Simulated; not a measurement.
# LuBe13: the cost of one run

Program: an electronic-structure code. Level of theory: DFT, PBE, plane-wave PAW, default files, scalar-relativistic, as far as a step names no other. These are calculated values, not measurements.

## (1) The system as given

The structure is cubic, space group Fm-3c (No. 226). The conventional cell has a = 10.118 Å, b = 10.118 Å, c = 10.118 Å, α = 90.00°, β = 90.00°, γ = 90.00°. Lu (site symmetry 432) has 24 Be at 2.97 Å as nearest neighbours. Be (site symmetry m) is surrounded by 10 Be at 2.13 to 2.32 Å. Around Be (site symmetry m-3) lie 12 Be at 2.13 Å.

Structure file:

```
CELL_PARAMETERS angstrom
0.00000 5.05921 5.05921
5.05921 0.00000 5.05921
5.05921 5.05921 0.00000
ATOMIC_POSITIONS crystal
Lu 0.75000 0.75000 0.75000
Lu 0.25000 0.25000 0.25000
Be 0.79175 0.56245 0.43755
Be 0.56245 0.79175 0.20825
Be 0.20825 0.43755 0.56245
Be 0.43755 0.20825 0.79175
Be 0.43755 0.79175 0.56245
Be 0.56245 0.43755 0.79175
Be 0.79175 0.43755 0.20825
Be 0.79175 0.20825 0.56245
Be 0.20825 0.56245 0.79175
Be 0.43755 0.56245 0.20825
Be 0.56245 0.20825 0.43755
Be 0.20825 0.79175 0.43755
Be 0.93755 0.70825 0.06245
Be 0.70825 0.93755 0.29175
Be 0.06245 0.29175 0.93755
Be 0.29175 0.06245 0.70825
Be 0.70825 0.06245 0.93755
Be 0.06245 0.93755 0.70825
Be 0.06245 0.70825 0.29175
Be 0.29175 0.70825 0.93755
Be 0.93755 0.29175 0.70825
Be 0.93755 0.06245 0.29175
Be 0.29175 0.93755 0.06245
Be 0.70825 0.29175 0.06245
Be 0.50000 0.50000 0.50000
Be 0.00000 0.00000 0.00000
```

## (2) Gradients at the starting positions

Input file input.yaml:

```yaml
crystal:
  lattice:
    - [0.0, 5.0592133402, 5.0592133402]
    - [5.0592133402, 0.0, 5.0592133402]
    - [5.0592133402, 5.0592133402, 0.0]
  atoms:
    - { symbol: Lu, position: [0.75, 0.75, 0.75] }
    - { symbol: Lu, position: [0.25, 0.25, 0.25] }
    - { symbol: Be, position: [0.79174714, 0.56244662, 0.43755338] }
    - { symbol: Be, position: [0.56244662, 0.79174714, 0.20825286] }
    - { symbol: Be, position: [0.20825286, 0.43755338, 0.56244662] }
    - { symbol: Be, position: [0.43755338, 0.20825286, 0.79174714] }
    - { symbol: Be, position: [0.43755338, 0.79174714, 0.56244662] }
    - { symbol: Be, position: [0.56244662, 0.43755338, 0.79174714] }
    - { symbol: Be, position: [0.79174714, 0.43755338, 0.20825286] }
    - { symbol: Be, position: [0.79174714, 0.20825286, 0.56244662] }
    - { symbol: Be, position: [0.20825286, 0.56244662, 0.79174714] }
    - { symbol: Be, position: [0.43755338, 0.56244662, 0.20825286] }
    - { symbol: Be, position: [0.56244662, 0.20825286, 0.43755338] }
    - { symbol: Be, position: [0.20825286, 0.79174714, 0.43755338] }
    - { symbol: Be, position: [0.93755338, 0.70825286, 0.06244662] }
    - { symbol: Be, position: [0.70825286, 0.93755338, 0.29174714] }
    - { symbol: Be, position: [0.06244662, 0.29174714, 0.93755338] }
    - { symbol: Be, position: [0.29174714, 0.06244662, 0.70825286] }
    - { symbol: Be, position: [0.70825286, 0.06244662, 0.93755338] }
    - { symbol: Be, position: [0.06244662, 0.93755338, 0.70825286] }
    - { symbol: Be, position: [0.06244662, 0.70825286, 0.29174714] }
    - { symbol: Be, position: [0.29174714, 0.70825286, 0.93755338] }
    - { symbol: Be, position: [0.93755338, 0.29174714, 0.70825286] }
    - { symbol: Be, position: [0.93755338, 0.06244662, 0.29174714] }
    - { symbol: Be, position: [0.29174714, 0.93755338, 0.06244662] }
    - { symbol: Be, position: [0.70825286, 0.29174714, 0.06244662] }
    - { symbol: Be, position: [0.5, 0.5, 0.5] }
    - { symbol: Be, position: [0.0, 0.0, 0.0] }
kpoints:
  mp_grid: { grid: [5, 5, 5] }
scf:
  occupations: { method: fermi_dirac, width: 0.05 }
hamiltonian:
  xc: pbe
  pseudopotentials: { kind: paw }
output:
  forces: true
  stress: true
  populations: true
  efg:
    quadrupole_moments_barn: { Lu: 3.49, Be: 0.05288 }
    contact_densities: true
  write_density: true
  write_potential: true
  elf: true
  volumetric_format: npy
```

On the command line:

```
dft run input.yaml --threads 1 --pin off --max-ram 2560MiB --backend cpu --events-out ev --progress --plain --runs-dir out
```

Q: Estimate wall time and peak memory on 1 thread of Arm Neoverse V1, shared host.

About 49 s, with a peak of 0.63 GiB.
